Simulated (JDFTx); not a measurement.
Crystal: RbCl.

```
CELL_PARAMETERS angstrom
3.93597 0.00000 0.00000
0.00000 3.93597 0.00000
0.00000 0.00000 3.93597
ATOMIC_POSITIONS crystal
Rb 0.00000 0.00000 0.00000
Cl 0.50000 0.50000 0.50000
```

Measurements of this composition are mostly on another form, of space group No. 225.

| Property | Result |
| --- | --- |
| Program | JDFTx 1.7.0 (patched build) |
| Task | single point |
| Functional | PBE |
| Potentials or basis | PseudoDojo-SR-PBE-0.5-standard |
| Cutoff | 789 eV |
| Density cutoff | 3157 eV |
| k mesh | 7 × 7 × 7 |
| Occupations | fermi-dirac, width 0.05 eV |
| Spin | no spin polarisation |

On this cell: pressure 0.9 GPa; largest force zero by symmetry; band gap on the k mesh 4.99 eV, indirect (least direct gap 5.06 eV).

The same run follows on a disturbed copy (atoms moved at random, drawn with an rms of 0.05 Å):

```
CELL_PARAMETERS angstrom
3.93597 0.00000 0.00000
0.00000 3.93597 0.00000
0.00000 0.00000 3.93597
ATOMIC_POSITIONS crystal
Rb 0.00691 0.01004 0.99409
Cl 0.50768 0.51469 0.51125
```

Task: What does the disturbed cell give?

Result: The energy moves by +1.1 meV/atom; pressure 0.9 GPa; largest force 0.062 eV/Å; band gap on the k mesh 4.99 eV, indirect (least direct gap 5.06 eV).

Forces on the atoms (eV/Å):
```
Rb   0.003  0.016  0.060
Cl  -0.003 -0.016 -0.060
```

Caveats: an odd mesh through Γ misses points on the zone boundary, where band edges often lie; forces may be off by hundredths of an eV/Å (some runs).

Timing: of two timed runs behind this (PBE single point; inputs of 2 atoms), the shorter took 40 s of wall time and the longer 5.2 min, on one thread of Arm Neoverse V1. Launch command: `jdftx -c 1 -i RbCl.in -o RbCl.out`. The hosts were shared, so the times are rough.
